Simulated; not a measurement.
## Ca₂Sn — electric field gradients

The cell is a Materials Project structure (computed, not necessarily an observed phase).

Space group Pnma (No. 62); a = 7.9440, b = 5.0668, c = 9.5603 Å.

```csv
site,Wyckoff,site symmetry,x,y,z
Ca1,4c,.m.,0.8435,0.7500,0.4296
Ca5,4c,.m.,0.9773,0.7500,0.8171
Sn,4c,.m.,0.2495,0.7500,0.3907
```

One atom of each set is listed.

Computed with an electronic-structure code: DFT, r2SCAN, plane waves and PAW, scalar-relativistic, 500 eV cutoff, Γ-centred 4×7×4 k-points, Fermi–Dirac smearing 0.05 eV.

Conventions: |V_zz| ≥ |V_yy| ≥ |V_xx|, η = (V_xx − V_yy)/V_zz, C_Q = eQV_zz/h. ν_Q = 3|C_Q|/[2I(2I − 1)].

Ca-43: I = 7/2, Q = -40.80 mb. Q values from Pyykkö, Mol. Phys. 116, 1328 (2018).

Q: What field gradients does the calculation give at each kind of site?

A: 

| site | atoms | first shell | C_Q (MHz) | η | ν_Q (MHz) |
| --- | --- | --- | --- | --- | --- |
| Ca1 | 4 | 4 Sn at 3.15–3.25 Å, 8 Ca at 3.74–3.85 Å | -1.18 | 0.13 | 0.085 |
| Ca5 | 4 | 5 Sn at 3.33–3.69 Å, 6 Ca at 3.74–3.85 Å; also 4 Ca at 4.17–4.33 Å | -0.946 | 0.35 | 0.068 |

Sn has no stable isotope with a ground-state quadrupole moment in the table, so these sites are left out.

Without spin–orbit coupling (the program notes it for Sn) the gradients can shift by some per cent, and by up to a factor of two, as the program warns. With a gap of 0.3 eV under a smearing of 0.05 eV the band edges are partly filled, so small gradients can hang on the smearing and the k-mesh.

Run time: the run behind this (12 atoms in its input) needed 3.6 min of wall time on one thread of Arm Neoverse V1. Command: `dft run input.yaml --threads 1 --pin off --max-ram 2560MiB --backend cpu --events-out ev --progress --plain --runs-dir out`. The host was shared, and the program was a development build.
